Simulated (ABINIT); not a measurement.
Here is an ABINIT 10.8.3 (patched build) calculation.

File run.abi:

```
# Pseudopotentials
pp_dirpath "./"
pseudos "Ir.GGA_PBE-JTH.xml, Sn.GGA_PBE-JTH.xml"

# Structure
acell 3*1.0 Angstrom
rprim
     0.0000000000     3.1759315200     3.1759315200
     3.1759315200     0.0000000000     3.1759315200
     3.1759315200     3.1759315200     0.0000000000
ntypat 2
znucl 77 50
natom 3
typat 1 2 2
xcart
     0.0000000000     0.0000000000     0.0000000000
     4.7638972800     4.7638972800     4.7638972800
     1.5879657600     1.5879657600     1.5879657600 Angstrom
chkprim 0
chksymtnons 0
tolsym 1.0e-6

# Plane-wave basis
ecut 22.0
pawecutdg 44.0
pawxcdev 0

# k points
kptopt 1
ngkpt 5 5 5
nshiftk 1
shiftk 0.0 0.0 0.0

# Exchange and correlation
ixc -116133

# Bands and occupations
nband 26
occopt 3
tsmear 0.05 eV

# SCF cycle
nstep 100
tolvrs 1.0e-9

# Output
iomode 3
prtwf 0
prtden 0
prteig 0
prtebands 0
enunit 1
```

Potentials or basis: JTH PAW PBE v2.0.

The run is started by

```console
$ abinit run.abi > log 2>&1
```

Q: What does it give for the pressure?

A: 0.0 GPa.

Q: What does it give for the band gap on the k mesh?

A: None (metal or under the smearing width).

Caveat: the PAW data sets were made with another functional, which shifts forces and pressure a little. The run has no spin-orbit coupling, so splittings on Ir are missing.

Cost: the PBEsol single point behind this (3 atoms in its input) took 42 s of wall time on one thread of Arm Neoverse V1. The host was shared, so the time is rough.
